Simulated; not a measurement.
Here is a calculation.

The input input.yaml:

```yaml
crystal:
  lattice:
    - [3.32226218, 0.0, 0.0]
    - [0.0, 3.32226218, 0.0]
    - [0.0, 0.0, 6.10292196]
  atoms:
    - { symbol: Au, position: [0.5, 0.0, 0.63965515] }
    - { symbol: Au, position: [0.0, 0.5, 0.36034485] }
    - { symbol: Ti, position: [0.5, 0.0, 0.13550115] }
    - { symbol: Ti, position: [0.0, 0.5, 0.86449885] }
hamiltonian:
  xc: pbesol
  pseudopotentials: { kind: paw }
kpoints:
  mp_grid: { grid: [8, 8, 5] }
  band_path:
    path:
      - [[0.0, 0.0, 0.0], [0.0, 0.5, 0.0], [0.5, 0.5, 0.0], [0.0, 0.0, 0.0], [0.0, 0.0, 0.5], [0.0, 0.5, 0.5], [0.5, 0.5, 0.5], [0.0, 0.0, 0.5]]
      - [[0.0, 0.5, 0.0], [0.0, 0.5, 0.5]]
      - [[0.5, 0.5, 0.0], [0.5, 0.5, 0.5]]
    npoints: 14
scf:
  occupations: { method: fermi_dirac, width: 0.05 }
  n_extra_bands: 10
output:
  forces: true
  stress: true
  eigenvalues: true
  fatbands: true
```

Potentials or basis: built-in PAW.

Launch:

```bash
$ dft run input.yaml --threads 2 --pin off --max-ram 5632MiB --backend cpu --events-out ev --progress --plain --runs-dir out
```

(1) Predict the band gap on the k mesh.

(2) Predict the pressure.

(3) Estimate the largest force.

## Answers

(1) none (metal or under the smearing width).

(2) -3.7 GPa.

(3) 0.020 eV/Å.

Caveat: spin-orbit coupling is left out, which moves the levels of the heavy elements; the PAW data sets come from PBE, with cores solved anew for the run's functional, which leaves a small shift of forces and pressure.

Run time: the PBEsol band structure behind this (4 atoms in its input) took 10 s (wall time) on 2 threads of Arm Neoverse V2, with a peak memory of 0.43 GiB. The host was shared with other jobs. The program was a development build.
